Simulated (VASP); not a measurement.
TiCo3:

```
Co Ti
1.0
     3.57100    0.00000    0.00000
     0.00000    3.57100    0.00000
     0.00000    0.00000    3.57100
Co Ti
3 1
Direct
  0.50000 0.50000 0.00000
  0.50000 0.00000 0.50000
  0.00000 0.50000 0.50000
  0.00000 0.00000 0.00000
```

- Program: VASP 6.6.1
- Task: single point
- Functional: PBE
- Potentials or basis: VASP PAW PBE potentials, release 64 (Co, Ti_sv)
- Cutoff: 520 eV
- k mesh: 8 × 8 × 8
- Occupations: fermi-dirac, width 0.05 eV
- Spin: collinear spin, ferromagnetic start
- Starting moments: [2.0, 2.0, 2.0, 1.0] μB

On this cell: pressure 1.7 GPa; largest force zero by symmetry; net moment 1.35 μB per cell; site moments Co +0.54; Ti -0.21 μB; band gap on the k mesh none (metal or under the smearing width).

The same run follows on a disturbed copy (atoms moved at random, drawn with an rms of 0.05 Å):

```
Co Ti
1.0
     3.57100    0.00000    0.00000
     0.00000    3.57100    0.00000
     0.00000    0.00000    3.57100
Co Ti
3 1
Direct
  0.49342 0.50418 0.99762
  0.50456 0.99493 0.50257
  0.98647 0.50451 0.50420
  0.99035 0.00926 0.98876
```

Problem. What does the disturbed cell give?

Solution. The energy (extrapolated to zero smearing) moves by +8.7 meV/atom; pressure 2.2 GPa; largest force 0.621 eV/Å; net moment 1.37 μB per cell; site moments Co +0.55, +0.54; Ti -0.21 μB; band gap on the k mesh none (metal or under the smearing width).

Forces on the atoms (eV/Å):
```
Co  -0.105 -0.039  0.155
Co  -0.498  0.242 -0.280
Co   0.326 -0.054 -0.337
Ti   0.277 -0.148  0.461
```

Stress tensor (GPa, compression positive):
```
 2.17 -0.19  0.10
-0.19  2.25 -0.09
 0.10 -0.09  2.16
```

Timing: of two timed runs behind this (PBE single point; inputs of 4 atoms), the shorter needed 73 s of wall time and the longer 7.7 min, on one MPI rank of Intel Xeon 6975P-C (Granite Rapids). Launch command: `mpirun -np 1 vasp_std > vasp.out`. The hosts were shared, so the times are rough.
